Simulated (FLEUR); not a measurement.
# B2W: band structure with r2SCAN

The system is B2W.

```
W B
1.0
     3.02000    0.00000    0.00000
    -1.51000    2.61540    0.00000
     0.00000    0.00000    3.05000
W B
1 2
Direct
  0.00000 0.00000 0.00000
  0.66667 0.33333 0.50000
  0.33333 0.66667 0.50000
```

* Program: FLEUR MaX-R8.1 (later development tree)
* Task: band structure
* Functional: r2SCAN
* Potentials or basis: all-electron
* Basis: FLAPW
* Kmax: 4.71 1/bohr
* k mesh: 10 × 10 × 9
* Occupations: fermi-dirac, width 0.05 eV
* Spin: no spin polarisation
* Gmax: 14.6 1/bohr
* Muffin-tin radii: W 2.53, B 1.53 bohr
* lmax: W 10, B 8
* lnonsphr: W 10, B 8
* Local orbitals a species: W 4, B 3
* Max iterations: 80
* Mixing factor: 0.05
* Mixer: Anderson
* Mixer history: 30
* Density convergence: 0.0001 me/bohr^3

| Property | Result |
| --- | --- |
| Band gap along the path | none (metal or under the smearing width) |
| Valence electrons inside the program's atomic spheres | W 26.62; B 1.52 (radii W 2.53, B 1.53 bohr) |

Levels at the corners of the path, in eV from the Fermi level:
```csv
point,band 14,band 15,band 16,band 17,band 18,band 19,band 20,band 21
Γ,-6.60,-6.46,-3.99,0.38,0.38,3.59,3.59,3.60
M,-6.79,-6.72,-5.83,-0.71,1.49,1.59,2.45,5.95
K,-11.36,-5.17,-5.17,-1.02,-1.02,-0.50,8.17,8.17
Γ,-6.60,-6.46,-3.99,0.38,0.38,3.59,3.59,3.60
A,-3.92,-3.92,-3.10,-3.10,-2.83,-2.83,0.87,3.53
L,-8.61,-8.45,-5.48,2.14,2.23,3.25,5.50,5.70
H,-7.89,-6.59,-6.59,1.88,3.83,5.11,5.11,5.12
A,-3.92,-3.92,-3.10,-3.10,-2.83,-2.83,0.87,3.53
L,-8.61,-8.45,-5.48,2.14,2.23,3.25,5.50,5.70
M,-6.79,-6.72,-5.83,-0.71,1.49,1.59,2.45,5.95
K,-11.36,-5.17,-5.17,-1.02,-1.02,-0.50,8.17,8.17
H,-7.89,-6.59,-6.59,1.88,3.83,5.11,5.11,5.12
```

Core levels (eV from the Fermi level):
```csv
atom,levels
1 W,"1s1/2 -69398.9, 2s1/2 -11966.6, 2p1/2 -11441.0, 2p3/2 -10088.2, 3s1/2 -2752.8, 3p1/2 -2519.2, 3p3/2 -2226.7, 4s1/2 -564.8, 3d3/2 -1834.3, 3d5/2 -1770.7, 4p1/2 -467.9, 4p3/2 -400.1, 4d3/2 -241.4, 4d5/2 -228.9"
2 B,1s1/2 -175.2
3 B,1s1/2 -175.2
```

It took 69 s on 1 thread of Arm Neoverse V1, on a shared host, peak memory 0.09 GiB.

Caveat: the meta-GGA is that of a development version, with a GGA for the radial functions and cores and without core tails; spin-orbit coupling is left out, which moves the levels of the heavy elements.
